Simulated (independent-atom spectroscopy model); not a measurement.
**Data sheet for La₄PdO₇ from an independent-atom model**

Density 6.908 g/cm³ (from a cell in the Crystallography Open Database); formula mass 774 g/mol; mass fractions La 71.8 %, Pd 13.7 %, O 14.5 %.

**X-ray fluorescence.** Simulated primary fluorescence of a thick homogeneous sample (Sherman equation, xraylib cascade cross sections); no secondary enhancement or detector response. Only a fixed set of main lines is modelled (Kα, Kβ; from Sc Lℓ, Lη, Lα, Lβ1-4,6,15, Lγ1-3; from Gd Mα and Mβ, which are rough), and Siegbahn partners within 80 eV are merged at their weighted mean. Lines under 1 keV or 0.3 % are left out.

Conditions: 17.479 keV photons, incidence 30°, take-off 60° from the surface.

```
energy (keV)  assignment  relative intensity  depth (μm)
       2.838    Pd Lα1,2                 2.8         1.3
       2.990      Pd Lβ1                 1.2         1.5
       3.062    Pd Lβ3,4                0.65         1.6
       4.121       La Lℓ                 3.0         2.4
       4.529       La Lη                 1.5         2.9
       4.649    La Lα1,2               100.0         3.1
       5.042      La Lβ1                69.6         3.7
       5.062      La Lβ4                15.4         3.7
       5.143      La Lβ3                24.4         3.8
       5.212      La Lβ6                 1.1         3.9
       5.384   La Lβ2,15                22.3         4.2
       5.792      La Lγ1                 8.1         2.5
       6.069    La Lγ2,3                 5.5         2.2
```

The depth is the 1/e sampling depth of each line in this geometry.

**Photoelectron survey.** Simulated without chemical shifts from Dirac-Slater cross sections, dipole angular factors and TPP-2M paths; analyser transmission is flat. The TPP-2M gap parameter is set to 0, which shortens the paths if the solid is an insulator. At this photon energy non-dipole terms are ignored and TPP-2M is extrapolated. Listed are full shells bound by more than 14 eV, with kinetic energy above 150 eV and area above 1 % of the strongest (a doublet is listed only if both partners pass the cuts on binding and kinetic energy, and then whole if its stronger partner passes 1 %); Auger lines and the 2s levels of N, O and F are left out, and shallow levels are bands in real solids.

Conditions: photon energy 5414.7 eV, 60° between source and analyser.

```csv
binding energy (eV),assignment,relative intensity
16.8,La 5p3/2,3.8
19.3,La 5p1/2,2.2
34.3,La 5s,2.8
50.9,Pd 4p3/2,2.1
55.7,Pd 4p1/2,1.1
87.1,Pd 4s,1.7
102.5,La 4d5/2,11.3
105.3,La 4d3/2,8.2
196.0,La 4p3/2,24.3
205.8,La 4p1/2,13.5
274.7,La 4s,14.3
335.2,Pd 3d5/2,3.7
340.5,Pd 3d3/2,2.7
532.0,O 1s,14.4
532.3,Pd 3p3/2,12.2
559.9,Pd 3p1/2,6.7
671.6,Pd 3s,8.1
836.0,La 3d5/2,56.1
853.0,La 3d3/2,40.5
1128.0,La 3p3/2,100.0
1209.0,La 3p1/2,54.3
1362.0,La 3s,49.0
3173.0,Pd 2p3/2,46.1
3330.0,Pd 2p1/2,24.1
3604.0,Pd 2s,18.1
```

**Electron mean free paths.** Computed with TPP-2M (inelastic) and free-atom Dirac partial waves (elastic, transport); the effective attenuation length for overlayers is L = λ(1 − 0.738 ω) with albedo ω = λ/(λ + λ_tr). The TPP-2M gap parameter is set to 0, which shortens the paths if the solid is an insulator. Both formulas are extrapolated above 2 keV.

TPP-2M valence count per formula unit: 88; free-electron plasmon energy 25.5 eV.

```tsv
energy (eV)	inelastic λ (nm)	elastic (nm)	transport (nm)	albedo	attenuation length (nm)
100	0.477	0.236	0.823	0.367	0.348
300	0.767	0.444	1.64	0.319	0.587
500	1.07	0.573	2.53	0.297	0.833
700	1.35	0.684	3.54	0.276	1.08
1000	1.75	0.832	5.28	0.249	1.43
7570	8.91	2.87	82.8	0.097	8.27
8000	9.33	2.97	89.9	0.094	8.68
9190	10.5	3.25	111	0.087	9.82
```
